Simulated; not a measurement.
Strain response of Sr₂N

The calculation used DFT PBE, scalar-relativistic, plane waves, PAW. (420 eV cutoff, 12×12×2 k-mesh, Gaussian smearing of 0.10 eV, no spin polarisation)

Reference structure (relaxed):

```yaml
crystal:
  lattice:
    - [3.85000, 0.00000, 0.00000]
    - [-1.92500, 3.33420, 0.00000]
    - [0.00000, 0.00000, 20.92030]
  atoms:
    - { symbol: Sr, position: [0.33333, 0.66667, 0.93449] }
    - { symbol: Sr, position: [0.00000, 0.00000, 0.73218] }
    - { symbol: Sr, position: [0.00000, 0.00000, 0.26782] }
    - { symbol: Sr, position: [0.66667, 0.33333, 0.06551] }
    - { symbol: Sr, position: [0.66667, 0.33333, 0.60115] }
    - { symbol: Sr, position: [0.33333, 0.66667, 0.39885] }
    - { symbol: N, position: [0.00000, 0.00000, 0.00000] }
    - { symbol: N, position: [0.66667, 0.33333, 0.33333] }
    - { symbol: N, position: [0.33333, 0.66667, 0.66667] }
```

Deformation: biaxial strain in the a-b plane, with the length and tilt of c and the atoms relaxed, all within the symmetry that the strain leaves. Energies are extrapolated to zero smearing.

A cell with an odd number of electrons and no spin polarisation is a metal by construction and may be lower with spin.

Give the structure at -2.0 %.

```yaml
crystal:
  lattice:
    - [3.77300, 0.00000, 0.00000]
    - [-1.88650, 3.26751, 0.00000]
    - [0.00000, 0.00000, 20.99881]
  atoms:
    - { symbol: Sr, position: [0.33333, 0.66667, 0.93395] }
    - { symbol: Sr, position: [0.00000, 0.00000, 0.73272] }
    - { symbol: Sr, position: [0.00000, 0.00000, 0.26728] }
    - { symbol: Sr, position: [0.66667, 0.33333, 0.06605] }
    - { symbol: Sr, position: [0.66667, 0.33333, 0.60062] }
    - { symbol: Sr, position: [0.33333, 0.66667, 0.39938] }
    - { symbol: N, position: [0.00000, 0.00000, 0.00000] }
    - { symbol: N, position: [0.66667, 0.33333, 0.33333] }
    - { symbol: N, position: [0.33333, 0.66667, 0.66667] }
```
Space group R-3m (166), 7.2 meV/atom over the relaxed crystal.

Wall times with 9 atoms in the input, where recorded: PBE single point, 29 s; PBE cell relaxation (6 runs), 76 s to 2 min each. They ran on one thread (processor not recorded). Launch command of the longest: `dft run input.yaml --threads 1 --pin off --max-ram 1331MiB --backend cpu --events-out ev --progress --plain --runs-dir out`. Each time covers all that its run computed. The program was a development build.
